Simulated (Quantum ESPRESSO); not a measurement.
Runs of Quantum ESPRESSO 7.5 on LaC2. The structure is tetragonal, space group I4/mmm (No. 139). Conventional cell: a = 3.934 Å, b = 3.934 Å, c = 6.572 Å, α = 90.00°, β = 90.00°, γ = 90.00°. La (site symmetry 4/mmm) has 10 C at 2.65 to 2.85 Å as nearest neighbours. C (site symmetry 4mm) has 1 C at 1.27 Å as nearest neighbours. 

```csv
task,level,potentials or basis,cell,k mesh,smearing,form of the LDA correlation,gap on the mesh (eV),pressure (GPa),V0 of scaled cells (Å³/atom),B0 (GPa),largest force (eV/Å)
phonons,LDA,GBRV 1.5 LDA,relaxed,8 × 8 × 8,gaussian 0.2 eV,PZ81,none,0.0,-,-,-
band structure,PBEsol,GBRV 1.5 PBEsol,as given,10 × 10 × 10,fermi-dirac 0.05 eV,-,none,(a),-,-,1.52
band structure,LDA,GBRV 1.5 LDA,as given,10 × 10 × 10,fermi-dirac 0.05 eV,PZ81,none,(b),-,-,0.90
equation of state,PBEsol,GBRV 1.5 PBEsol,as given,10 × 10 × 10,fermi-dirac 0.05 eV,-,-,-,16.85,127,-
equation of state,LDA,GBRV 1.5 LDA,as given,10 × 10 × 10,fermi-dirac 0.05 eV,PZ81,-,-,16.48,134,-
```

Alike in all rows: no spin polarisation; cutoff (eV) 612.

Estimate the missing entries.

(a) -0.8; (b) -3.7.

Caveats: some levels on the path didn't converge (some runs); the cell was scaled at fixed shape and fractional positions, which overstates the stiffness of a crystal with free parameters, most of all of layers and chains (some runs); forces of over 1 eV/Å show positions far from the minimum, so gaps and moduli don't describe the material at rest (some runs).

A k mesh can miss the band edges, and the runs leave out spin-orbit coupling on La.

A gap of «none» marks a metal or a gap under the smearing width.

Not every run made on this cell is shown here.

Wall times: LDA band structure (3 atoms), 58 s on 2 MPI ranks; PBEsol band structure (3 atoms), 66 s on 2 MPI ranks; LDA equation of state (3 atoms), 4 min on 2 MPI ranks; PBEsol equation of state (3 atoms), 4.4 min on 2 MPI ranks; LDA phonon run, 19 min on one thread. They ran on Arm Neoverse V1 or Arm Neoverse V2. This isn't a like-for-like benchmark. The hosts were shared, so the times are rough.
